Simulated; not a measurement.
Runs of the program on EuFe2P2. Symmetry: I4/mmm, No. 139, tetragonal system. The conventional cell has a = 3.776 Å, b = 3.776 Å, c = 10.802 Å, α = 90.00°, β = 90.00°, γ = 90.00°. Eu (site symmetry 4/mmm) is surrounded by 8 P at 3.13 Å and 8 Fe at 3.30 Å. Around Fe (site symmetry -4m2) lie 4 P at 2.17 Å. P (site symmetry 4mm) has 4 Fe at 2.17 Å as nearest neighbours. The cell is a database's computed one.

| spin | k mesh | gap on the mesh (eV) | pressure (GPa) | moment (μB) | largest force (eV/Å) |
| --- | --- | --- | --- | --- | --- |
| collinear, ferrimagnetic start | 10 × 10 × 10 | none | -3.6 | 6.78 | 0.36 |
| collinear, ferromagnetic start | 10 × 10 × 10 | none | -3.6 | 6.78 | 0.36 |
| collinear, antiferromagnetic start | 10 × 10 × 10 | none | -3.6 | 6.78 | 0.36 |
| non-collinear, random start | 7 × 7 × 7 | none | (a) | 6.74 | 0.37 |
| collinear, random start | 10 × 10 × 10 | none | -3.6 | 6.78 | 0.36 |
| off | 10 × 10 × 10 | none | -7.9 | - | 0.70 |

Alike in all rows: task single point; level PBEsol; potentials or basis built-in PAW; cell as given; cutoff (eV) 420; smearing fermi-dirac 0.05 eV.

**Question.** Estimate the missing entries.

**Answer.** (a) -3.5.

Caveats: without U or exact exchange the f levels are misplaced, which can close gaps and shift moments and volumes; the PAW data sets come from PBE, with cores solved anew for the run's functional, which leaves a small shift of forces and pressure; spin-orbit coupling is left out, which moves the levels of the heavy elements (some runs).

A k mesh can miss the band edges, and the runs leave out spin-orbit coupling on Eu.

A gap of «none» marks a metal or a gap under the smearing width.

Time and hardware: 6 timed runs behind this (PBEsol single point; inputs of 5 atoms) needed 10 s to 2.8 min of wall time each (median 63 s), on 2 threads of Arm Neoverse V2. Launch command: `dft run input.yaml --threads 2 --pin off --max-ram 5632MiB --backend cpu --events-out ev --progress --plain --runs-dir out`. The hosts were shared, and the program was a development build.
